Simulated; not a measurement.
The system is BaAs2Rh2.

```xyz
5
Lattice="-2.0306 2.0306 6.5302 2.0306 -2.0306 6.5302 2.0306 2.0306 -6.5302" Properties=species:S:1:pos:R:3 pbc="T T T"
Ba    0.0000    0.0000    0.0000
Rh    2.0306    0.0000    3.2651
Rh    0.0000    2.0306    3.2651
As    0.0000    0.0000    8.4270
As    0.0000    0.0000    4.6333
```

The cell is a database's computed one.

* Program: an electronic-structure code
* Task: single point
* Functional: PBE
* Potentials or basis: built-in PAW
* Cutoff: 420 eV (not typed: the program's choice for these potentials)
* k mesh: 9 × 9 × 9
* Occupations: fermi-dirac, width 0.05 eV
* Spin: no spin polarisation

On this cell: pressure 1.5 GPa; largest force 0.375 eV/Å; band gap on the k mesh none (metal or under the smearing width).

The same run follows on a disturbed copy (atoms moved at random, drawn with an rms of 0.05 Å):

```xyz
5
Lattice="-2.0306 2.0306 6.5302 2.0306 -2.0306 6.5302 2.0306 2.0306 -6.5302" Properties=species:S:1:pos:R:3 pbc="T T T"
Ba   -0.0053    0.0014    0.0435
Rh    2.0511    0.0170    3.2844
Rh   -0.0416    1.9962    3.2283
As    0.0072   -0.0307    8.4130
As    0.0309   -0.0313    4.6198
```

Problem. What does the disturbed cell give?

Solution. The energy (extrapolated to zero smearing) moves by +10.1 meV/atom; pressure 1.7 GPa; largest force 0.857 eV/Å; band gap on the k mesh none (metal or under the smearing width).

Forces in eV/Å, atoms in the order of the input:
```
Ba   0.053 -0.071 -0.164
Rh  -0.260 -0.611 -0.223
Rh   0.750  0.314  0.271
As  -0.391  0.329 -0.339
As  -0.152  0.038  0.456
```

Stress tensor (GPa, compression positive):
```
 2.52  0.14  0.46
 0.14  1.42 -0.56
 0.46 -0.56  1.26
```

Time and hardware: of two timed runs behind this (PBE single point; inputs of 5 atoms), the shorter took 10 s of wall time and the longer 2.2 min, on 2 threads of Arm Neoverse V2. Launch command: `dft run input.yaml --threads 2 --pin off --max-ram 5120MiB --backend cpu --events-out ev --progress --plain --runs-dir out`. The hosts were shared, and the program was a development build.
